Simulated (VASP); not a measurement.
## TaSe2: single point with PBE

TaSe2:

```
Ta Se
1.0
     3.50985    0.00000    0.00000
    -1.75492    3.03962    0.00000
     0.00000    0.00000    6.59960
Ta Se
1 2
Cartesian
  0.0000 0.0000 0.0000
  0.0000 2.0264 1.6275
  1.7549 1.0132 4.9721
```

The cell is a database's computed one.

- Program: VASP 6.6.1
- Task: single point
- Functional: PBE
- Potentials or basis: VASP PAW PBE potentials, release 64 (Ta_pv, Se)
- Cutoff: 520 eV
- k mesh: 9 × 9 × 4
- Occupations: gaussian, width 0.029 eV
- Spin: no spin polarisation
- Further INCAR settings: ALGO = Normal; EDIFF = 1e-06; NBANDS = 18

```yaml
Pressure: 1.4 GPa
Largest_force: 0.341 eV/Å
Band_gap_on_the_k_mesh: none (metal or under the smearing width)
```

Forces in eV/Å, atoms in the order of the input:
```
Ta   0.000  0.000  0.000
Se   0.000  0.000  0.341
Se   0.000  0.000 -0.341
```

Stress tensor (GPa, compression positive):
```
0.69 0.00 0.00
0.00 0.69 0.00
0.00 0.00 2.91
```

Levels at points of the mesh, in eV from the Fermi level:
```tsv
k point	band 8	band 9	band 10	band 11	band 12	band 13	band 14	band 15	band 16	band 17
(0.00, 0.00, 0.00)	-3.23	-1.30	-0.12	-0.12	-0.03	0.16	0.16	3.89	3.89	4.25
(0.00, 0.00, 0.50)	-3.21	-3.16	-0.21	-0.21	0.15	0.15	0.71	4.11	4.11	5.36
```

Run time: 59 s on 1 thread of Intel(R) Xeon(R) Platinum 8259CL CPU @ 2.50GHz (Skylake/Cascade Lake), on a shared host, peak memory 0.22 GiB.

Caveat: this functional lacks dispersion, which binds the layers, so the pressure and a relaxed spacing across them are unreliable. The run has no spin-orbit coupling, so splittings on Ta are missing.
